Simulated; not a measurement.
# In2Se3: how settings move the results

The task, for In2Se3: see how the k-point mesh shifted by half a step moves the results.

Computed with an electronic-structure code (DFT PBE, scalar-relativistic, plane waves, PAW, unless a step's input says otherwise).

1 further run of the same task is left out (set aside as unsound or not needed).

## (1) The system as given

It takes space group P-1 (No. 2, triclinic). The conventional cell has a = 3.975 Å, b = 3.976 Å, c = 9.864 Å, α = 89.81°, β = 89.90°, γ = 60.03°. In (site symmetry 1) has 6 Se at 2.65 to 2.96 Å as nearest neighbours. Around Se (site symmetry -1) lie 6 In at 2.96 Å. Se (site symmetry 1) is surrounded by 3 In at 2.65 Å.

Cell or atoms stand a little off a more symmetric structure (P-3m1 at a tolerance of 0.3 Å), so results at this geometry aren't those of that ideal crystal.

As a file:

```cif
data_structure
_symmetry_space_group_name_H-M 'P-1'
_symmetry_Int_Tables_number 2
_cell_length_a 3.9754
_cell_length_b 3.9757
_cell_length_c 9.8641
_cell_angle_alpha 89.810
_cell_angle_beta 89.905
_cell_angle_gamma 60.029
_cell_volume 135.05
loop_
_atom_site_label
_atom_site_type_symbol
_atom_site_symmetry_multiplicity
_atom_site_Wyckoff_symbol
_atom_site_fract_x
_atom_site_fract_y
_atom_site_fract_z
_atom_site_occupancy
In1 In 2 i 0.33315 0.33417 0.81037 1
Se1 Se 1 a 0.00000 0.00000 0.00000 1
Se2 Se 2 i 0.33344 0.33118 0.32365 1
```

The structure comes from the Materials Project (structure only); it is used as listed.

## (2) The base input

The input, input.yaml:

```yaml
crystal:
  lattice:
    - [3.9754087609, 0.0, 0.0]
    - [1.986098734, 3.4440312671, 0.0]
    - [0.0164400351, 0.028333768, 9.864078364]
  atoms:
    - { symbol: In, position: [0.33315194, 0.33416877, 0.8103707] }
    - { symbol: In, position: [0.66684806, 0.66583123, 0.1896293] }
    - { symbol: Se, position: [0.0, 0.0, 0.0] }
    - { symbol: Se, position: [0.3334388, 0.33118431, 0.32365472] }
    - { symbol: Se, position: [0.6665612, 0.66881569, 0.67634528] }
basis:
  ecutwfc: 420
kpoints:
  mp_grid: { grid: [10, 10, 4] }
hamiltonian:
  xc: pbe
scf:
  occupations: { method: gaussian, width: 0.01 }
output:
  forces: true
  stress: true
  eigenvalues: true
  populations: true
```

Its results, from an earlier run: -5521.0618 eV/atom at zero smearing, pressure 1.82 GPa, largest force 0.238 eV/Å, gap on the mesh 0.25 eV, in 7 SCF cycles and 35 s.

## (3) K-point mesh shifted by half a step: 4×4×2

The input, input.yaml:

```yaml
crystal:
  lattice:
    - [3.9754087609, 0.0, 0.0]
    - [1.986098734, 3.4440312671, 0.0]
    - [0.0164400351, 0.028333768, 9.864078364]
  atoms:
    - { symbol: In, position: [0.33315194, 0.33416877, 0.8103707] }
    - { symbol: In, position: [0.66684806, 0.66583123, 0.1896293] }
    - { symbol: Se, position: [0.0, 0.0, 0.0] }
    - { symbol: Se, position: [0.3334388, 0.33118431, 0.32365472] }
    - { symbol: Se, position: [0.6665612, 0.66881569, 0.67634528] }
basis:
  ecutwfc: 420
kpoints:
  mp_grid: { grid: [4, 4, 2], shift: [0.5, 0.5, 0.5] }
hamiltonian:
  xc: pbe
scf:
  occupations: { method: gaussian, width: 0.01 }
output:
  forces: true
  stress: true
  eigenvalues: true
```

On the command line:

```
$ dft run input.yaml --threads 1 --pin off --max-ram 2560MiB --backend cpu --events-out ev --progress --plain --runs-dir out
```

## (4) K-point mesh shifted by half a step set to 6×6×2

Changes to input.yaml since step 3:

```diff
@@ -14,3 +14,3 @@
 kpoints:
-  mp_grid: { grid: [4, 4, 2], shift: [0.5, 0.5, 0.5] }
+  mp_grid: { grid: [6, 6, 2], shift: [0.5, 0.5, 0.5] }
 hamiltonian:
```

## (5) K-point mesh shifted by half a step: 8×8×4

Changes to input.yaml since step 4:

```diff
@@ -14,3 +14,3 @@
 kpoints:
-  mp_grid: { grid: [6, 6, 2], shift: [0.5, 0.5, 0.5] }
+  mp_grid: { grid: [8, 8, 4], shift: [0.5, 0.5, 0.5] }
 hamiltonian:
```

(Steps that only read results are left out.)

What results come out of these runs, taken together? Wanted: largest energy shift, k-point mesh shifted by half a step.

As calculated:

| quantity | value |
| --- | --- |
| largest energy shift, k-point mesh shifted by half a step | -8.98 meV/atom at 4×4×2 |

The densest shifted mesh lands 0.38 meV/atom from the base run.

Cost: 4 of the runs behind this (PBE single point; inputs of 5 atoms) took 3.1 to 35 s of wall time each, on one thread of Intel Xeon 6975P-C (Granite Rapids). The hosts were shared with other jobs. The program was a development build.
